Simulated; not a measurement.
Wanted: the native input for a run.

```
Task                : single point
Functional          : PBE
Potentials or basis : built-in PAW
Cutoff              : 420 eV (not typed: the program's choice for these potentials)
k mesh              : 6 × 6 × 6
Occupations         : fermi-dirac, width 0.05 eV
Spin                : no spin polarisation
```

The system is CsCaH3.

```xyz
5
Lattice="4.6212 0.0000 0.0000 0.0000 4.6212 0.0000 0.0000 0.0000 4.6212" Properties=species:S:1:pos:R:3 pbc="T T T"
Cs    0.0135   -0.0092   -0.0628
Ca    2.2746    2.2977    2.3116
H     2.2971    2.3248    0.0003
H     0.0102    2.3309    2.3066
H     2.3609    0.0178    2.3476
```

The cell comes from a database or a generator and needn't be the stable form of this composition.

The cell isn't the ideal one: atoms moved at random, drawn with an rms of 0.05 Å.

The input as run:

input.yaml

```yaml
crystal:
  lattice:
    - [4.621186, 0.0, 0.0]
    - [0.0, 4.621186, 0.0]
    - [0.0, 0.0, 4.621186]
  atoms:
    - { symbol: Cs, position: [0.002917, -0.001985, -0.013586] }
    - { symbol: Ca, position: [0.492207, 0.49721, 0.500219] }
    - { symbol: H, position: [0.497079, 0.503067, 6.5e-05] }
    - { symbol: H, position: [0.002218, 0.504391, 0.499145] }
    - { symbol: H, position: [0.510882, 0.003857, 0.508012] }
hamiltonian:
  xc: pbe
  pseudopotentials: { kind: paw }
kpoints:
  mp_grid: { grid: [6, 6, 6] }
scf:
  occupations: { method: fermi_dirac, width: 0.05 }
output:
  forces: true
  stress: true
  eigenvalues: true
```

Potentials or basis: built-in PAW.

Command:

```bash
$ dft run input.yaml --threads 2 --pin off --max-ram 5120MiB --backend cpu --events-out ev --progress --plain --runs-dir out
```

It gave:

```yaml
Pressure: 0.1 GPa
Largest_force: 0.240 eV/Å
Band_gap_on_the_k_mesh: 3.15 eV, direct
```

Caveat: spin-orbit coupling is left out, which moves the levels of the heavy elements.

It took 7.5 s on 2 threads of Intel(R) Xeon(R) Processor @ 2.70GHz, with other jobs on the host, peak memory 0.53 GiB.
